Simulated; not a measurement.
Crystal: Cr.

```
Cr
1.0
    -1.48445    1.48445    1.48445
     1.48445   -1.48445    1.48445
     1.48445    1.48445   -1.48445
Cr
1
Direct
  0.00000 0.00000 0.00000
```

Program: an electronic-structure code. Alike in all runs: task single point; level PBEsol; potentials or basis built-in PAW; cell as given; k mesh 10 × 10 × 10; cutoff (eV) 420; smearing fermi-dirac 0.05 eV.

Q: Order these runs on this cell by their pressure, lowest first.
A. spin collinear, ferromagnetic start; fixed moment (μB) 0.8
B. spin collinear, program default start; fixed moment (μB) 0.0
C. spin collinear, ferromagnetic start; fixed moment (μB) 3.8
D. spin collinear, ferromagnetic start; fixed moment (μB) 1.5
E. spin collinear, ferromagnetic start; fixed moment (μB) 2.2

A: B (-31.8 GPa), A (-26.6 GPa), D (-16.4 GPa), E (-2.9 GPa), C (40.3 GPa).

Caveats: the total moment is fixed, so each spin has its own Fermi level; the PAW data sets come from PBE, with cores solved anew for the run's functional, which leaves a small shift of forces and pressure; the thresholds are loose for stress; the pressure on the cell as given is tens of GPa (some runs).

Time and hardware: 5 timed runs behind this (PBEsol single point) took 0.44 to 0.82 s of wall time each (median 0.69 s), on 2 threads of Arm Neoverse V2. Launch command: `dft run input.yaml --threads 2 --pin off --max-ram 5632MiB --backend cpu --events-out ev --progress --plain --runs-dir out`. The hosts were shared, and the program was a development build.
